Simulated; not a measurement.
H2S on a (111) slab of Rh (Fm-3m (No. 225)), 3 planes, outer planes Rh (top) and Rh (bottom), 1 a cell of 25.4 Å², relaxed and still whole (its atoms last):

```yaml
crystal:
  lattice:
    - [5.41634, 0.00000, 0.00000]
    - [-2.70817, 4.69069, 0.00000]
    - [0.00000, 0.00000, 23.39912]
  atoms:
    - { symbol: Rh, position: [0.33333, 0.16667, 0.34189] }
    - { symbol: Rh, position: [0.33333, 0.66667, 0.34189] }
    - { symbol: Rh, position: [0.83333, 0.16667, 0.34189] }
    - { symbol: Rh, position: [0.83333, 0.66667, 0.34189] }
    - { symbol: Rh, position: [0.66549, 0.33065, 0.43461] }
    - { symbol: Rh, position: [0.66542, 0.83431, 0.43465] }
    - { symbol: Rh, position: [0.16674, 0.33303, 0.43326] }
    - { symbol: Rh, position: [0.16895, 0.83392, 0.43454] }
    - { symbol: Rh, position: [0.00067, 0.49869, 0.52520] }
    - { symbol: Rh, position: [0.00118, 0.00078, 0.52525] }
    - { symbol: Rh, position: [0.49895, 0.49855, 0.52534] }
    - { symbol: Rh, position: [0.49976, 0.99955, 0.53202] }
    - { symbol: S, position: [0.50821, 0.99000, 0.63004] }
    - { symbol: H, position: [0.56374, 0.25521, 0.64692] }
    - { symbol: H, position: [0.22894, 0.87396, 0.64626] }
```

Theory: DFT PBE, scalar-relativistic, plane waves, PAW. Cutoff 420 eV; k points 4×4×1 on the computed 15-atom cell (Γ-centred); Gaussian smearing, width 0.10 eV; no spin polarisation. The cell repeats along c with a dipole correction in the vacuum.

It binds with 0.72 eV a molecule against the clean slab and the free molecule (no zero-point or thermal terms); its shortest contact is S–Rh 2.29 Å. Take first-order desorption with no barrier to adsorption, no reaction on the face and an assumed prefactor of 10^13 s⁻¹.

(1) How long does a molecule stay at 300 K?

(2) Where does its peak lie in a desorption experiment heated at 2 K/s?

(3) Is this physisorption or chemisorption?

The molecule may also break up before it leaves, which wasn't tried.

This functional has no dispersion correction, so weak binding is underestimated.

## Answers

(1) τ = ν⁻¹·exp(E/k_BT) with k_BT = 0.0259 eV: E/k_BT = 27.9, so τ ≈ 1×10^-1 s. It leaves within a purge of seconds.

(2) The peak obeys E/(k_B·T_p²) = (ν/β)·exp(−E/k_BT_p). Solving gives T_p ≈ 266 K (E/k_BT_p = 31.4). An error of 0.1 eV in E moves it by about 37 K, and larger molecules have larger prefactors, which lowers it.

(3) The tightest contact, S–Rh 2.30 Å, is 0.93 times the sum of covalent radii, and deformation and lateral interaction add up to +0.07 eV. This is chemisorption.

Wall times, where recorded: PBE cell relaxation, 2.7 s on 4 threads; PBE single point (3 runs, 3 to 15 atoms), 1.7 to 21 s each on 4 threads; PBE relaxation (5 runs, 3 to 15 atoms), 30 s to 13 min each on 1 to 4 threads. They ran on Arm Neoverse V2 (where recorded). Launch command of the longest: `dft run input.yaml --threads 4 --pin off --max-ram 12288MiB --backend cpu --events-out ev --progress --plain --runs-dir out`. This isn't a like-for-like benchmark. Some hosts were shared with other jobs. The program was a development build.
